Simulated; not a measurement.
# CaGaSi: course of a relaxation

Theory: DFT PBE, scalar-relativistic, plane waves, PAW. Run with 420 eV cutoff, 12×12×12 k-mesh, Gaussian smearing of 0.10 eV, no spin polarisation.

What was changed: relaxed at 25 GPa.

Other phases may be more stable at this pressure.

Input:

```yaml
crystal:
  lattice:
    - [3.9044573327, 0.0, 0.0]
    - [-1.9522286664, 3.3813592381, 0.0]
    - [0.0, 0.0, 3.869202703]
  atoms:
    - { symbol: Ca, position: [0.6666666667, 0.3333333333, 0.0] }
    - { symbol: Ga, position: [0.0, 0.0, 0.5] }
    - { symbol: Si, position: [0.3333333333, 0.6666666667, 0.5] }
basis:
  ecutwfc: 420
kpoints:
  mp_grid: { grid: [12, 12, 12] }
hamiltonian:
  xc: pbe
scf:
  occupations: { method: gaussian, width: 0.1 }
output:
  forces: true
  stress: true
  eigenvalues: true
relax:
  adjacent_minimum: "off"
  f_tol: 0.008
  max_steps: 50
  cell: { stress_tol: 0.08, p_target: 25.0 }
```

F is the free energy. Steps run on the plane waves of an earlier cell, but the last one, and at times one on the way, on a freshly chosen basis, so a repeated geometry can differ a little in energy. The relaxation lowers the enthalpy F + PV at the target pressure, so F itself can rise.

Steps:

```
step F − F(1) (eV) largest force component (eV/Å) V (Å³/atom) P (GPa)
   1         0.0000                           0.000       17.028    22.31
   2         0.3539                           0.000       16.202    27.83
   3         0.2235                           0.000       16.466    25.39
   4         0.2130                           0.000       16.488    25.04
   5         0.2142                           0.000       16.485    25.00
   6         0.2144                           0.000       16.485    24.99
```

Relaxed structure:

```cif
data_structure
_symmetry_space_group_name_H-M 'P 1'
_symmetry_Int_Tables_number 1
_cell_length_a 3.9277
_cell_length_b 3.9277
_cell_length_c 3.7018
_cell_angle_alpha 90.000
_cell_angle_beta 90.000
_cell_angle_gamma 120.000
_cell_volume 49.46
loop_
_atom_site_label
_atom_site_type_symbol
_atom_site_fract_x
_atom_site_fract_y
_atom_site_fract_z
_atom_site_occupancy
Ca1 Ca 0.66667 0.33333 0.00000 1
Ga1 Ga 0.00000 0.00000 0.50000 1
Si1 Si 0.33333 0.66667 0.50000 1
```

The structure is hexagonal, space group P-6m2 (No. 187). Conventional cell: a = 3.928 Å, b = 3.928 Å, c = 3.702 Å, α = 90.00°, β = 90.00°, γ = 120.00°. Around Ca (site symmetry -6m2) lie 6 Ga at 2.93 Å and 6 Si at 2.93 Å. Ga (site symmetry -6m2) has 3 Si at 2.27 Å as nearest neighbours. Si (site symmetry -6m2) has 3 Ga at 2.27 Å as nearest neighbours.

The run converged. The run took of the order of 70 core-seconds.